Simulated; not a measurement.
Crystal: TlF.

```
Tl F
1.0
     0.00000    2.74750    3.04000
     2.59000    0.00000    3.04000
     2.59000    2.74750    0.00000
Tl F
1 1
Direct
  0.00000 0.00000 0.00000
  0.50000 0.50000 0.50000
```

| Item | Value |
| --- | --- |
| Program | unnamed code |
| Task | single point |
| Functional | PBE |
| Potentials or basis | built-in PAW |
| Cutoff | 420 eV (not typed: the program's choice for these potentials) |
| k mesh | 8 × 8 × 8 |
| Occupations | fermi-dirac, width 0.05 eV |
| Spin | no spin polarisation |

On this cell: pressure 3.8 GPa; largest force under 0.003 eV/Å; band gap on the k mesh 1.93 eV, direct.

The same run follows on a disturbed copy (atoms moved at random, drawn with an rms of 0.05 Å):

```
CELL_PARAMETERS angstrom
0.00000 2.74750 3.04000
2.59000 0.00000 3.04000
2.59000 2.74750 0.00000
ATOMIC_POSITIONS crystal
Tl 0.99367 0.00944 0.98162
F 0.48849 0.50213 0.49969
```

Task: What changes?

Result: The energy moves by +0.3 meV/atom; pressure 3.8 GPa; largest force 0.051 eV/Å; band gap on the k mesh 1.93 eV, direct.

Forces on the atoms (eV/Å):
```
Tl   0.046  0.014  0.017
F   -0.046 -0.014 -0.017
```

Stress tensor (GPa, compression positive):
```
7.82 0.00 0.00
0.00 3.55 0.00
0.00 0.00 0.14
```

Caveats: spin-orbit coupling is left out, which as a rule narrows the gap of such compounds by several tenths of an eV.

A k mesh can miss the band edges.

Time and hardware: of two timed runs behind this (PBE single point; inputs of 2 atoms), the shorter needed 1.2 s of wall time and the longer 6.7 s, on 2 threads of Arm Neoverse V2. Launch command: `dft run input.yaml --threads 2 --pin off --max-ram 5120MiB --backend cpu --events-out ev --progress --plain --runs-dir out`. The hosts were shared, and the program was a development build.
